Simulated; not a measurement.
# LaN: relaxation of cell and atoms

Level of theory: DFT, PBE, all-electron LAPW, scalar-relativistic.

Command: `dft run input.yaml --threads 1 --pin off --max-ram 2048MiB --backend cpu --events-out ev --progress --plain --runs-dir out` The run took about 26 s on 1 thread of a shared machine.

```yaml
crystal:
  lattice:
    - [0.0, 2.6182810015, 2.6182810015]
    - [2.6182810015, 0.0, 2.6182810015]
    - [2.6182810015, 2.6182810015, 0.0]
  atoms:
    - { symbol: La, position: [0.0, 0.0, 0.0] }
    - { symbol: "N", position: [0.5, 0.5, 0.5] }
kpoints:
  mp_grid: { grid: [8, 8, 8] }
scf:
  occupations: { method: fermi_dirac, width: 0.02 }
hamiltonian:
  xc: pbe
  pseudopotentials: { kind: all_electron, lapw: { basis_error: 0.001 } }
output:
  forces: true
  stress: true
relax:
  f_tol: 0.005
  max_steps: 80
  cell: {}
```

No spin–orbit coupling, which matters for the heavy atoms here.

The cell comes from COD entry 1537959, which wasn't checked; take it as a given geometry. The listed cell was then made from it by scaling, straining or moving an atom.

Each frame lists the cell vectors (Å), then Cartesian positions (Å); symmetry keeps all forces zero. Free energies count from the first step, -232600.8620 eV.

The walk took 6 evaluations in all; steps that aren't listed are left out.

Step 1: E = 0.0 meV, P = 5.61 GPa

```
cell 0.0000 2.6183 2.6183 2.6183 0.0000 2.6183 2.6183 2.6183 0.0000
La    0.0000    0.0000    0.0000
N     2.6183    2.6183    2.6183
```

Step 2:

```
cell 0.0000 2.7409 2.7409 2.7409 0.0000 2.7409 2.7409 2.7409 0.0000
La    0.0000    0.0000    0.0000
N     2.7409    2.7409    2.7409
```

Step 3: E = -25.2 meV, P = -0.78 GPa

```
cell 0.0000 2.6612 2.6612 2.6612 0.0000 2.6612 2.6612 2.6612 0.0000
La    0.0000    0.0000    0.0000
N     2.6612    2.6612    2.6612
```

**Question.** Give the energy, pressure of step 2.

**Answer.** E = +93.6 meV, P = -9.51 GPa, step rejected
```
La    0.0000    0.0000    0.0000
N     2.7409    2.7409    2.7409
```

**Question.** How does the relaxation end?

**Answer.** It converges, with a = 5.310 Å, b = 5.310 Å, c = 5.310 Å, α = 90.00°, β = 90.00°, γ = 90.00° (conventional cell, space group Fm-3m). The last solve (on a basis chosen afresh for the final cell, so its energy is not quite comparable) gives E = -25.8 meV, P = 0.00 GPa:
```
cell 0.0000 2.6552 2.6552 2.6552 0.0000 2.6552 2.6552 2.6552 0.0000
La    0.0000    0.0000    0.0000
N     2.6552    2.6552    2.6552
```
